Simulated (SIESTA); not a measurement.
MgSi under changes of volume

One of the cells (18.062 Å³/atom); the others are scaled copies at fixed shape and fractional positions:

```xyz
4
Lattice="5.3657 -1.4926 0.0000 5.3657 1.4926 0.0000 -1.6637 0.0000 4.5103" Properties=species:S:1:pos:R:3 pbc="T T T"
Si    3.4659    0.0000    0.7143
Si    5.6019    0.0000    3.7960
Mg    0.6128    0.0000    1.4165
Mg    8.4549    0.0000    3.0939
```

The cell comes from a database or a generator and needn't be the stable form of this composition.

* Program: SIESTA 5.4.2
* Functional: PBEsol
* Potentials or basis: PseudoDojo 0.4 standard (PBEsol files)
* Basis: DZP (energy shift 0.003 Ry; two zetas on semicore shells)
* Grid cutoff: 800 Ry
* Energy shift: 0.003 Ry
* k mesh: 9 × 9 × 6
* Occupations: fermi-dirac, width 0.05 eV
* Spin: no spin polarisation

```tsv
volume (Å³/atom)	energy over the lowest point (meV/atom)	pressure (GPa)	largest force (eV/Å)
16.645	20.66	5.5	0.048
16.999	10.43	3.8	0.085
17.353	3.81	2.2	0.130
18.062	0.00	-0.4	0.212
18.416	2.22	-1.6	0.246
18.770	?	?	?
```

Question: What does the run at 18.770 Å³/atom give?

Answer: Energy over the lowest point 6.85 meV/atom; pressure -2.6 GPa; largest force 0.275 eV/Å.

Worked out: A Birch-Murnaghan fit of order 3 (a polynomial in V^(-2/3)) to the other rows has its minimum at 17.94 Å³/atom with B0 = V·E''(V) = 63 GPa and B' = 4.2 at fixed shape and positions, which overstates the stiffness. It gives 6.83 meV/atom at 18.770 Å³/atom, against the run's 6.85, and -dE/dV = -2.6 GPa, against -2.6.

Energies are extrapolated to zero smearing.

Caveats: the basis of atomic orbitals isn't converged, which shifts pressures, moduli and gaps.

Time and hardware: 6 timed runs behind this (PBEsol single point; inputs of 4 atoms) needed 2.3 to 3.5 min of wall time each (median 3.1 min), on one thread of Intel Xeon 6975P-C (Granite Rapids). Launch command of the longest: `siesta < MgSi.fdf > MgSi.out 2>&1`. The hosts were shared with other jobs.
